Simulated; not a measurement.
**K₂SnH₂Cl₄O, one structure, two calculations**

Cell: a refined structure from the COD, its atoms then relaxed with PBE in this cell.

Space group Pnma (No. 62); a = 11.9233, b = 9.0768, c = 8.1737 Å.

```csv
site,Wyckoff,site symmetry,x,y,z
K,8d,1,0.8179,0.4824,0.3726
Sn,4c,.m.,0.0104,0.7500,0.9867
H13,4c,.m.,0.0468,0.2500,0.4247
H17,4c,.m.,0.9610,0.2500,0.5682
Cl21,4c,.m.,0.8048,0.7500,0.1069
Cl25,8d,1,0.0581,0.5494,0.2069
Cl33,4c,.m.,0.7372,0.2500,0.1022
O,4c,.m.,0.9659,0.2500,0.4488
```

One atom of each set is listed.

First run. Computed with an electronic-structure code: DFT, PBE, plane waves and PAW, scalar-relativistic, 420 eV cutoff, Γ-centred 2×3×3 k-points, Fermi–Dirac smearing 0.02 eV.

```csv
site,V_zz (10²¹ V/m²),η
K,-1.19,0.40
Sn,-9.47,0.14
H13,3.61,0.13
H17,3.91,0.13
Cl21,7.84,0.10
Cl25,8.39,0.29
Cl33,4.10,0.18
O,-14.78,0.78
```

Second run. The same atoms and settings, except that the functional is r2SCAN and the cutoff is 500 eV.

(1) What does the second run give?

Results:

(1) 

```tsv
site	V_zz	η	change of V_zz
K	-1.24	0.41	-0.05
Sn	-10.58	0.12	-1.11
H13	3.53	0.13	-0.08
H17	3.83	0.13	-0.08
Cl21	7.64	0.11	-0.20
Cl25	8.41	0.25	+0.02
Cl33	3.61	0.17	-0.49
O	-15.24	0.76	-0.46
```

The largest change of V_zz is on Sn, from -9.47 to -10.58. In per cent, |V_zz| changes by +5 on K, +12 on Sn, -2 on H, -12 to 0 on Cl, +3 on O (all sites that start above 0.5). Isomer shifts (Sn against SnO₂, from the density at the nucleus and a line fitted to measured compounds for each functional; the lines scatter by about 0.1 mm/s, so smaller changes between functionals mean little): Sn 3.88 → 3.90 mm/s.

Without spin–orbit coupling (the program notes it for Sn) the gradients can shift by some per cent, and by up to a factor of two, as the program warns. The lattice is static: at room temperature water may turn and average the couplings of its hydrogen.
For the second run: The largest force is 0.5 eV/Å, so the atoms aren't at the calculated equilibrium and relaxing them would move these values. With these PAW files V_zz is typically within 2 to 3 % of all-electron values, but misses above 10 % occur on Sn.

Time and hardware: of two timed runs behind this (inputs of 40 atoms), the shorter needed 6 min of wall time and the longer 9.4 min, on one thread of Arm Neoverse V1. Launch command: `dft run input.yaml --threads 1 --pin off --max-ram 3072MiB --backend cpu --events-out ev --progress --plain --runs-dir out`. The hosts were shared, so the times are rough. The program was a development build.
